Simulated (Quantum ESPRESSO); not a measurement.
**FeB2 under changes of volume**

One of the cells (8.123 Å³/atom); the others are scaled copies at fixed shape and fractional positions:

```xyz
3
Lattice="3.0450 0.0000 0.0000 -1.5225 2.6370 0.0000 0.0000 0.0000 3.0350" Properties=species:S:1:pos:R:3 pbc="T T T"
Fe    0.0000    0.0000    0.0000
B     1.5225    0.8790    1.5175
B     0.0000    1.7580    1.5175
```

| Quantity | Value |
| --- | --- |
| Program | Quantum ESPRESSO 7.5 |
| Functional | PBE |
| Potentials or basis | SSSP 1.3 efficiency PBE |
| Cutoff | 871 eV |
| Density cutoff | 10640 eV |
| k mesh | 10 × 10 × 9 |
| Occupations | fermi-dirac, width 0.05 eV |
| Spin | collinear spin, ferromagnetic start |
| Starting moments | [3.0, 0.0, 0.0] μB |

```tsv
volume (Å³/atom)	energy over the lowest point (meV/atom)	pressure (GPa)	moment (μB per cell)
7.636	0.00	-6.3	1.40
7.799	4.67	-7.4	1.92
7.961	?	?	?
8.123	21.91	-12.6	2.34
8.286	34.38	-15.4	2.46
8.448	49.86	-18.2	2.54
8.611	68.34	-20.9	2.61
```

Question: What does the run at 7.961 Å³/atom give?

Answer: Energy over the lowest point 12.12 meV/atom; pressure -10.3 GPa; moment 2.12 μB per cell.

Worked out: A Birch-Murnaghan fit of order 3 (a polynomial in V^(-2/3)) to the other rows has no minimum within the range. It gives 11.95 meV/atom at 7.961 Å³/atom, against the run's 12.12, and -dE/dV = -8.4 GPa, against -10.3. A parabola through the other rows of the moment, of slope 1.59 μB per Å³/atom there, gives 2.12 μB, against the run's 2.12.

Energies are extrapolated to zero smearing.

Caveats: a cell with one magnetic atom can't hold antiferromagnetic order, which such compounds often take.

Timing: 7 timed runs behind this (PBE single point; inputs of 3 atoms) took 43 to 72 s of wall time each (median 44 s), on 2 MPI ranks of AMD EPYC 7R43 (Zen 3). Launch command: `OMP_NUM_THREADS=1 mpirun -n 2 pw.x -nk 2 -in pw.in > pw.out`. The hosts were shared with other jobs.
